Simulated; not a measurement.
**LaMg3: how the settings move a single-point run**

Aim: see which settings change the result for LaMg3, by how much, and at what cost.

Method: reference: DFT, LDA, PAW with the program's default frozen-core files, scalar-relativistic.

## (1) The starting structure

Symmetry: I4/mmm, No. 139, tetragonal system. The conventional cell has a = 5.281 Å, b = 5.281 Å, c = 7.491 Å, α = 90.00°, β = 90.00°, γ = 90.00°. La (site symmetry 4/mmm) is surrounded by 8 Mg at 3.24 Å. Mg (site symmetry 4/mmm) has 8 Mg at 3.24 Å as nearest neighbours. Mg (site symmetry -4m2) has 4 La at 3.24 Å and 4 Mg at 3.24 Å as nearest neighbours.

Coordinates:

```
La Mg
1.0
    -2.64044    2.64044    3.74527
     2.64044   -2.64044    3.74527
     2.64044    2.64044   -3.74527
La Mg
1 3
Direct
  0.00000 0.00000 0.00000
  0.50000 0.50000 0.00000
  0.25000 0.75000 0.50000
  0.75000 0.25000 0.50000
```

## (2) Baseline

Contents of input.yaml:

```yaml
crystal:
  lattice:
    - [-2.640440075, 2.640440075, 3.74527102]
    - [2.640440075, -2.640440075, 3.74527102]
    - [2.640440075, 2.640440075, -3.74527102]
  atoms:
    - { symbol: La, position: [0.0, 0.0, 0.0] }
    - { symbol: Mg, position: [0.5, 0.5, 0.0] }
    - { symbol: Mg, position: [0.25, 0.75, 0.5] }
    - { symbol: Mg, position: [0.75, 0.25, 0.5] }
kpoints:
  mp_grid: { grid: [9, 9, 9] }
  band_path:
    path:
      - [0.0, 0.0, 0.0]
      - [0.0, 0.0, 0.5]
      - [0.25, 0.25, 0.25]
      - [0.0, 0.5, 0.0]
      - [0.0, 0.0, 0.0]
      - [0.5, 0.5, -0.5]
      - [0.3742585094, 0.6257414906, -0.3742585094]
      - [-0.3742585094, 0.3742585094, 0.3742585094]
      - [0.0, 0.0, 0.0]
    npoints: 14
scf:
  occupations: { method: fermi_dirac, width: 0.05 }
hamiltonian:
  xc: lda
  pseudopotentials: { kind: paw }
output:
  forces: true
  stress: true
  eigenvalues: true
  efg: { contact_densities: true }
  populations: true
  bader: true
  dos: { projected: true, de: 0.2, e_range: [-14, 8] }
  write_density: true
  write_potential: true
  elf: true
  volumetric_format: npy
```

Launch:

```bash
$ dft run input.yaml --threads 1 --pin off --max-ram 4096MiB --backend cpu --events-out ev --progress --plain --runs-dir out
```

From the output:

```text
[...]
Basis set: ecut = 420 eV, 2085 PW (Γ)
[...]
k-points: 75 of 729
[...]
SCF iter   1: F=—  HF=-11781.439184 eV  |F-HF|=—  |Δ(HF+E_count)|=         —  Δρ=5.98e-3  dr2=1.78e-2  ethr=1.77e-3  ⟨swp⟩=5.4  Hψ=7376  notcnv=0
preconditioner: auto → Kerker (q_TF=auto, 2.335 Å⁻¹)  [metal: Δε(μ)=0.001 eV  Ē_g=3.137 eV  σ=0.050 eV  W_gap=0.01  n_scr=14 (ndim 8)  ℏωp=10.9 eV  f_vac=0.000  D(μ)=2.89/eV (n_scr^D=14)]
SCF iter   2: F=—  HF=-11781.426182 eV  |F-HF|=—  |Δ(HF+E_count)|=   1.30e-2  Δρ=2.28e-3  dr2=2.87e-3  ethr=4.33e-5  ⟨swp⟩=3.0  Hψ=4560  notcnv=0
[...]
SCF iter   6: F=—  HF=-11781.425177 eV  |F-HF|=—  |Δ(HF+E_count)|=   3.42e-7  Δρ=1.15e-5  dr2=2.02e-7  ethr=4.22e-9  ⟨swp⟩=2.0  Hψ=2479  notcnv=0
SCF iter   7: F=-11781.425177 eV  HF=-11781.425177 eV  |F-HF|=4.26e-10  |Δ(HF+E_count)|=   3.78e-8  Δρ=1.33e-6  dr2=1.82e-9  ethr=2.44e-10  ⟨swp⟩=11.1  Hψ=13256  notcnv=0
[...]
SCF converged after 7 iterations
Free energy (F): -11781.425177 eV
[...]
E sigma→0 (E₀):  -11781.414126 eV
[...]
Fermi energy:    7.309049 eV
[...]
  P = ⅓ Tr σ = -2.1561 GPa (-21.561 kbar)
[...]
```

It took 25 s on 1 thread of Intel Xeon 6975P-C (Granite Rapids), shared host.

## (3) Changed: mp_grid.grid [3, 3, 3], occupations.method tetrahedron, width left out

input.yaml: that of step 2 with these lines changed.

```diff
@@ -11,3 +11,3 @@
 kpoints:
-  mp_grid: { grid: [9, 9, 9] }
+  mp_grid: { grid: [3, 3, 3] }
   band_path:
@@ -25,3 +25,3 @@
 scf:
-  occupations: { method: fermi_dirac, width: 0.05 }
+  occupations: { method: tetrahedron }
 hamiltonian:
@@ -35,4 +35,2 @@
   populations: true
-  bader: true
-  dos: { projected: true, de: 0.2, e_range: [-14, 8] }
   write_density: true
```

Launch:

```bash
$ dft run input.yaml --threads 1 --pin off --max-ram 4096MiB --backend cpu --events-out ev --progress --plain --runs-dir out
```

The program printed (excerpt; [...] marks lines left out):

```text
Warning: output.forces, output.stress, relax.cell or npt_langevin: where a Kohn–Sham band that disperses or a degenerate level is filled in part under the method tetrahedron, the forces or the stress that this run publishes need not agree with its energy (scf.occupations.method in the [...]
La: projections on atomic orbitals take those of the free atom [Kr 4d10] 4f0 5s2 5p6 5d1 6s2, of charge +0.00 (hamiltonian.pseudopotentials.projection_atoms); the dataset's partial waves leave at most 1.9e-5 of an orbital's norm unspanned inside its sphere
band count auto-derived: 26 (N_el = 41.0; filled up to band 21; 25 by the electrons, moments and atoms)
La: output.efg is read without spin–orbit coupling, which moves field gradients at and beside such atoms by some per cent and up to a factor of two; PAW files take it under magnetization.noncollinear and magnetization.spin_orbit
[...]
Pseudopotentials: kind: paw
Pseudopotential: La, paw, valence charge 11, recommended cutoff 420 eV (normal)
Pseudopotential: Mg, paw, valence charge 10, recommended cutoff 420 eV (normal)
Functional definition: SPW92
[...]
Crystal: 4 atoms, lattice volume = 104.447 Å³
Basis set: ecut = 420 eV, 2085 PW (Γ)
Bands: 26, of which v1, the nominal top of the filled ones, is band 21 counted from 1 (20 counted from 0)
Symmetry: 16 space group operations
Space group: I4/mmm (ITA 139), of the structure as read, at distance tolerance 4.7e-5 Å
k-points: 6 of 27
[...]
Free energy (F): -11781.329173 eV
[...]
E sigma→0 (E₀):  -11781.329173 eV
Entropy (-TS):   -0.001667 eV (-0.417 meV/atom)
Fermi energy:    7.176524 eV
[...]
--- Forces (eV/Å), atoms counted from 1 ---
  atom   1  La     0.00000000    -0.00000000     0.00000000
  atom   2  Mg     0.00000000     0.00000000    -0.00000000
  atom   3  Mg     0.00000000     0.00000000     0.00000000
  atom   4  Mg     0.00000000     0.00000000     0.00000000
[...]
--- Stress (GPa, compression-positive) ---
       -2.002791      -0.000000       0.000000
       -0.000000      -2.002791      -0.000000
        0.000000       0.000000      -2.126713
  P = ⅓ Tr σ = -2.0441 GPa (-20.441 kbar)
--- PAW observables at the nuclei: V_zz in 10²¹ V/m², potentials from the cell's mean, atoms counted from 1 ---
  atom   1  La V_zz =    +0.163611   η = 0.0000   by run symmetry: allowed
            electrostatic potential = -9870.515717 V   contact ρ = 2238448.710344 e/Å³
  atom   2  Mg V_zz =    +0.012137   η = 0.0000   by run symmetry: allowed
            electrostatic potential = -1101.049928 V   contact ρ = 7716.538044 e/Å³
  atom   3  Mg V_zz =    +0.009213   η = 0.0000   by run symmetry: allowed
            electrostatic potential = -1101.290236 V   contact ρ = 7719.280326 e/Å³
  atom   4  Mg V_zz =    +0.009213   η = 0.0000   by run symmetry: allowed
            electrostatic potential = -1101.290236 V   contact ρ = 7719.280326 e/Å³
--- Band table (eV; the first three rows and the last of 6) ---
[... band rows left out ...]
[...]
--- Löwdin populations: 4 sites ---
  site symbol       q [e]
     0     La     12.7171
     1     Mg      8.9966
     2     Mg      9.0536
     3     Mg      9.0536
  spilling = 0.028758 (of n_electrons = 41.000000)
```

Run time: 4.6 s. Hardware: 1 thread of Intel Xeon 6975P-C (Granite Rapids), shared host.

Changing the k-point mesh and smearing moves the energy by +21.2 meV/atom (σ→0 values). More than one kind of setting changed, and this run alone doesn't tell their shares apart. The variant is not converged in its settings.

## (4) Changing settings: occupations.method tetrahedron, hubbard.sites [{species: La, l: f, u_eff: 4.0}], hubbard.double_counting fll, width left out

input.yaml: that of step 2 with these lines changed.

```diff
@@ -25,3 +25,3 @@
 scf:
-  occupations: { method: fermi_dirac, width: 0.05 }
+  occupations: { method: tetrahedron }
 hamiltonian:
@@ -29,2 +29,3 @@
   pseudopotentials: { kind: paw }
+  hubbard: { sites: [{ species: La, l: f, u_eff: 4.0 }], double_counting: fll }
 output:
@@ -35,7 +36 @@
   populations: true
-  bader: true
-  dos: { projected: true, de: 0.2, e_range: [-14, 8] }
-  write_density: true
-  write_potential: true
-  elf: true
-  volumetric_format: npy
```

Launch:

```bash
$ dft run input.yaml --threads 1 --pin off --max-ram 4096MiB --backend cpu --events-out ev --progress --plain --runs-dir out
```

The program printed (excerpt; [...] marks lines left out):

```text
Warning: output.forces, output.stress, relax.cell or npt_langevin: where a Kohn–Sham band that disperses or a degenerate level is filled in part under the method tetrahedron, the forces or the stress that this run publishes need not agree with its energy (scf.occupations.method in the [...]
La: projections on atomic orbitals take those of the free atom [Kr 4d10] 4f0 5s2 5p6 5d1 6s2, of charge +0.00 (hamiltonian.pseudopotentials.projection_atoms); the dataset's partial waves leave at most 1.9e-5 of an orbital's norm unspanned inside its sphere
Mg: projections on atomic orbitals take those of the free atom [He] 2s2 2p6 3s2, of charge +0.00 (hamiltonian.pseudopotentials.projection_atoms); the dataset's partial waves leave at most 2.0e-8 of an orbital's norm unspanned inside its sphere
La: output.efg is read without spin–orbit coupling, which moves field gradients at and beside such atoms by some per cent and up to a factor of two; PAW files take it under magnetization.noncollinear and magnetization.spin_orbit
[...]
        0.000000      -1.882362      -0.000000
        0.000000       0.000000      -1.982326
  P = ⅓ Tr σ = -1.9157 GPa (-19.157 kbar)
--- PAW observables at the nuclei: V_zz in 10²¹ V/m², potentials from the cell's mean, atoms counted from 1 ---
  atom   1  La V_zz =    +0.172170   η = 0.0000   by run symmetry: allowed
            electrostatic potential = -9869.998792 V   contact ρ = 2238447.489183 e/Å³
  atom   2  Mg V_zz =    +0.013176   η = 0.0000   by run symmetry: allowed
            electrostatic potential = -1101.154253 V   contact ρ = 7716.958791 e/Å³
  atom   3  Mg V_zz =    +0.001718   η = 0.0000   by run symmetry: allowed
            electrostatic potential = -1101.294185 V   contact ρ = 7719.460422 e/Å³
  atom   4  Mg V_zz =    +0.001718   η = 0.0000   by run symmetry: allowed
            electrostatic potential = -1101.294185 V   contact ρ = 7719.460422 e/Å³
--- Band table (eV; the first three rows and the last of 75) ---
[... band rows left out ...]
[...]
Occupation matrices written to <dir>
--- Löwdin populations: 4 sites ---
  site symbol       q [e]
     0     La     12.6718
     1     Mg      9.0603
     2     Mg      9.0933
     3     Mg      9.0933
  spilling = 0.026374 (of n_electrons = 41.000000)
```

It took 11 s on 1 thread of Intel Xeon 6975P-C (Granite Rapids), shared host.

Changing the smearing and Hubbard U moves the energy by +42.6 meV/atom (σ→0 values). The U term adds an energy of its own, so the shift says nothing about which run is better.

## (5) Comparison

```
                                                                                                                            run     ending                                               energy change  pressure (GPa)  gap (eV)  force (eV/Å)  cycles   time
                                                                                                                      reference  converged                                                           0            -2.2      0.00          0.00       7   25 s
                                                      1: mp_grid.grid [3, 3, 3], occupations.method tetrahedron, width left out  converged                                        +21.2 meV/atom (σ→0)            -2.0      0.00          0.00       6  4.6 s
2: occupations.method tetrahedron, hubbard.sites [{species: La, l: f, u_eff: 4.0}], hubbard.double_counting fll, width left out  converged  +42.6 meV/atom (σ→0) (U changed: no physical gain or loss)            -1.9      0.00          0.00       7   11 s
```

Times don't compare one to one where runs were asked for different outputs or read a saved state (see the inputs); cycles may leave out searches for a lower state.

Residual by cycle in the longest SCF loop of each run; runs are numbered as in the table. The quantity is the density residual dr2, in eV.

```
cycle  reference    run 1   run 2
    1     0.0178   0.0135   0.882
    2    0.00287  0.00234    0.37
    3     4.6e-4   3.0e-4  0.0147
    4     2.1e-5   1.5e-5  8.2e-4
    5     1.7e-6   3.7e-7  2.6e-5
    6     2.0e-7   2.2e-8  8.7e-7
    7     1.8e-9        -  3.8e-8
```

What this shows: «mp_grid.grid [3, 3, 3], occupations.method tetrahedron, width left out» moves the energy by +21.2 meV/atom. A changed U is a change of model: its shifts are not errors of convergence.
